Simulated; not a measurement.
**V: which structure wins at one pressure**

Aim: bring V in several structures (bcc, hcp, sc, omega, diamond) to one pressure and rank them by enthalpy. The pressure is set by scaling the first phase. Methods of the runs shown: LAPW. Companion runs by PAW are cited.

Program: an electronic-structure code. Level of theory: DFT, PBE, all-electron LAPW, scalar-relativistic. These are calculated values, not measurements.

## 1. Starting point

It takes space group Im-3m (No. 229, cubic). The conventional cell has a = 2.652 Å, b = 2.652 Å, c = 2.652 Å, α = 90.00°, β = 90.00°, γ = 90.00°. V (site symmetry m-3m) has 8 V at 2.30 Å as nearest neighbours.

Structure file:

```
CELL_PARAMETERS angstrom
-1.32606 1.32606 1.32606
1.32606 -1.32606 1.32606
1.32606 1.32606 -1.32606
ATOMIC_POSITIONS crystal
V 0.00000 0.00000 0.00000
```

## 2. Bcc relaxed under pressure, LAPW

The input, input.yaml:

```yaml
crystal:
  lattice:
    - [-1.3260621413, 1.3260621413, 1.3260621413]
    - [1.3260621413, -1.3260621413, 1.3260621413]
    - [1.3260621413, 1.3260621413, -1.3260621413]
  atoms:
    - { symbol: V, position: [0.0, 0.0, 0.0] }
kpoints:
  mp_grid: { grid: [20, 20, 20] }
scf:
  occupations: { method: fermi_dirac, width: 0.1 }
hamiltonian:
  xc: pbe
  pseudopotentials: { kind: all_electron, lapw: { basis_error: 0.0005 } }
output:
  forces: true
  stress: true
  eigenvalues: true
relax:
  f_tol: 0.005
  max_steps: 12
  cell: { p_target: 130.0, stress_tol: 0.065 }
```

The run is started by

```console
> dft run input.yaml --threads 2 --pin off --max-ram 5120MiB --backend cpu --events-out ev --progress --plain --runs-dir out
```

The runs that follow: Hcp relaxed under pressure, LAPW; Sc relaxed under pressure, LAPW; Omega relaxed under pressure, LAPW; Diamond relaxed under pressure, LAPW.

What does the calculation give? Wanted: pressure; lowest (for each run or level that gives them).

**Answer**, as computed:

```
     quantity                            value
     pressure                          130 GPa
lowest (LAPW)  bcc, 234.8 meV/atom under omega
 lowest (PAW)  bcc, 235.4 meV/atom under omega
```

**Reading.** By LAPW the order is bcc < omega < hcp < sc < diamond. By PAW the order is bcc < omega < hcp < sc < diamond. The methods agree on the lowest phase. Only these structures were tried, with electrons smeared by 0.1 eV and without vibrations, so the true ground state may be another. The k meshes differ between phases and weren't tested, which can move differences by some meV.

**Sources of the measured values.**

Inelastic x-ray scattering and diffraction on single crystals in a diamond anvil cell, with helium or neon as the medium, place the onset of the rhombohedral (R-3m) distortion between 34 and 39 GPa at room temperature [3]. Earlier powder diffraction, quoted in the same paper, put the transition at 69 GPa [3]. The onset depends on how hydrostatic the pressure is, which may explain part of the difference.

Four-wire resistance of a 100 nm film grown by molecular beam epitaxy on Si/Si-N shows superconductivity setting in at about 5.2 K, in nominally zero field [4]. A 30 nm evaporated film on oxidised silicon has Tc = 4.18 K [5]. Both lie below the usual bulk value of about 5.4 K.

Electronic Raman scattering from an electropolished single crystal gives an electron-phonon coupling constant of 0.87, between the transport and McMillan values tabulated with it [2].

Dynamic nanoindentation of an ultra-fine-grained polycrystal (200 nm grains) gives a Young's modulus of 144 ± 1 GPa [1]. This is high against the usual 130 GPa or so.

Resonant soft x-ray Bragg diffraction from a V/Fe superlattice on MgO(001) gives peaks in the real refractive index of vanadium of 1.0065 at 513.6 eV (L3) and 1.0033 at 520.4 eV (L2) [6].

Sources

[1] "Dynamic nanoindentation testing: is there an influence on a material’s hardness?" (2017, doi:10.1080/21663831.2017.1331384)
[2] "Electronic Raman scattering in metals: effects of electron-phonon coupling" (2012, arXiv:1204.4582)
[3] "Phonon triggered rhombohedral lattice distortion in vanadium at high pressure" (2016, doi:10.1038/srep31887)
[4] "Crystal-Chemical Origins of the Ultrahigh Conductivity of Metallic Delafossites" (2023, arXiv:2308.14257)
[5] "On the origin of the controversial electrostatic field effect in superconductors" (2021, doi:10.1038/s41467-021-22998-0)
[6] "Refractive index of vanadium determined by resonant diffraction of soft x-rays" (2012, arXiv:1201.0109)

Timing: 12 timed runs behind this took 1.2 to 60 s of wall time each (median 17 s), on 2 threads of Arm Neoverse V1. The hosts were shared, so the times are rough. The program was a development build.
